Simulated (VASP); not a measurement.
Runs of VASP 6.6.1 on BAs. Symmetry: F-43m, No. 216, cubic system. The conventional cell has a = 4.777 Å, b = 4.777 Å, c = 4.777 Å, α = 90.00°, β = 90.00°, γ = 90.00°. Around As (site symmetry -43m) lie 4 B at 2.07 Å. B (site symmetry -43m) is surrounded by 4 As at 2.07 Å. 

```csv
task,level,potentials or basis,spin,cell,k mesh,cutoff (eV),smearing,gap on the mesh (eV),pressure (GPa)
relaxation of the atoms,revPBE,"VASP PAW PBE potentials, release 64 (As, B_h)",off,"atoms relaxed from: atoms moved at random, drawn with an rms of 0.02 Å",10 × 10 × 10,900,gaussian 0.01 eV,1.20,5.3
single point,PBEsol+D3(BJ),"VASP PAW PBE potentials, release 54 (As, B)",off,volume scaled by 0.96,10 × 10 × 10,500,fermi-dirac 0.1 eV,(a),2.8
atomic charges,BLYP+ULG,"VASP PAW PBE potentials, release 64 (As, B)","SOC, no magnetisation",as given,7 × 7 × 7,520,fermi-dirac 0.1 eV,-,5.1
relaxation of the atoms,RPBE+D3(BJ),"VASP PAW PBE potentials, release 64 (As, B)","SOC, no magnetisation",atoms relaxed from: cell strained at random at fixed volume,7 × 7 × 7,520,gaussian 0.01 eV,-,-12.2
```

Q: Fill in the values left out.

A: (a) 1.03.

Caveats: the PAW data sets were made with another functional, which shifts forces and pressure a little.

A k mesh can miss the band edges, and rows without SOC leave out spin-orbit coupling on As.

Runs at the PBE level aren't shown here.

Cost: 4 timed runs behind this (inputs of 2 atoms) took 10 s to 12 min of wall time each, on one MPI rank of Intel Xeon Platinum 8488C (Sapphire Rapids). Of these: PBEsol+D3(BJ) single point, 10 s; RPBE+D3(BJ) relaxation with spin-orbit coupling, 12 min; revPBE relaxation, 12 min. The times give a sense of scale, and aren't a controlled comparison. The hosts were shared, so the times are rough.
